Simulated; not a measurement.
## CdTe with Sb replacing Te: Gradients around a point defect

Defect: Sb replacing Te, cell charge -1, 54 atoms; a supercell of CdTe (zinc blende type, F-43m) built from a structure deposited in the COD (the entry's cell lengths or inner coordinates differ somewhat from later room-temperature determinations), with all atoms left at the host's positions.

```cif
data_Cd27SbTe26
_symmetry_space_group_name_H-M 'F-43m'
_symmetry_Int_Tables_number 216
_cell_length_a 19.2300
_cell_length_b 19.2300
_cell_length_c 19.2300
_cell_angle_alpha 90.000
_cell_angle_beta 90.000
_cell_angle_gamma 90.000
loop_
_atom_site_label
_atom_site_type_symbol
_atom_site_symmetry_multiplicity
_atom_site_Wyckoff_symbol
_atom_site_fract_x
_atom_site_fract_y
_atom_site_fract_z
Cd1 Cd 16 e 0.4167 0.0833 0.4167
Cd3 Cd 24 g 0.7500 0.0833 0.7500
Cd5 Cd 48 h 0.7500 0.9167 0.5833
Cd14 Cd 4 d 0.7500 0.7500 0.7500
Cd18 Cd 16 e 0.0833 0.5833 0.9167
Sb Sb 4 a 0.5000 0.0000 0.5000
Te29 Te 48 h 0.6667 0.0000 0.6667
Te32 Te 16 e 0.8333 0.8333 0.6667
Te36 Te 16 e 0.1667 0.6667 0.8333
Te42 Te 24 f 0.0000 0.6667 0.0000
```

One atom of each set is listed; the run and its k-mesh use a cell of 54 atoms with edges of 13.60, 13.60, 13.60 Å.

The numbers come from a DFT calculation (PBE, plane waves and PAW, scalar-relativistic, 420 eV cutoff, Γ-centred 2×2×2 k-points, Fermi–Dirac smearing 0.01 eV, cell charge -1).

C_Q = eQV_zz/h, which is 24.18 MHz for Q = 1 b and V_zz = 10²¹ V/m²; η = (V_xx − V_yy)/V_zz.

Moments used: Q(121Sb) = -543.0 mb. A dash for C_Q marks nuclei without such a moment.

(1) What gradients do the nuclei at and around the defect feel?

Results:

(1) The run is not spin-polarised.

```csv
site,atoms alike,distance (Å),to the next image (Å),V_zz (10²¹ V/m²),η,C_Q (MHz)
Sb,1,0.00,13.60,0.00,–,0
Cd1,4,2.78,11.44,-5.62,0.00,–
Te29,12,4.53,9.07,-5.22,0.17,–
Cd5,12,5.31,9.48,-0.49,0.95,–
Te42,6,6.41,10.14,0.59,0.44,–
Cd3,6,6.99,6.99,0.82,0.23,–
Te36,4,7.85,7.85,1.38,0.00,–
Te32,4,7.85,7.85,1.15,0.00,–
Cd18,4,8.33,8.33,-0.080,0.00,–
Cd14,1,8.33,8.33,0.00,–,–
```

In the pure host every site is cubic and has no gradient, so all of these come from the defect and its images.

The impurity has 4 Cd at 2.78 Å.

The defect repeats with the cell of 54 atoms, so it feels its images. Cd3, Te36, Te32, Cd18 and Cd14 lie about as near to a second image as to the first, so V_zz and η there (zeros too) aren't those beside a lone defect. A uniform background compensates the cell's charge. Without spin–orbit coupling the gradients at and beside Te can be off by some per cent, at some sites by far more. With a gap of 0.5 eV on this mesh, small gradients can still move by 0.1 × 10²¹ V/m² or more as the k-mesh gets denser. The neighbours have not yet relaxed around the defect (largest force 0.71 eV/Å), and relaxing can change the values around it severalfold. Where η is near 1 the sign of V_zz means little.

A run of the calculation behind this (54 atoms in its input) needed 2.3 min on 4 threads of Arm Neoverse V2, with a peak memory of 6.1 GiB. The command was `dft run input.yaml --threads 4 --pin off --max-ram 10240MiB --backend cpu --events-out ev --progress --plain --runs-dir out`. The machine was shared, and the program was a development build.
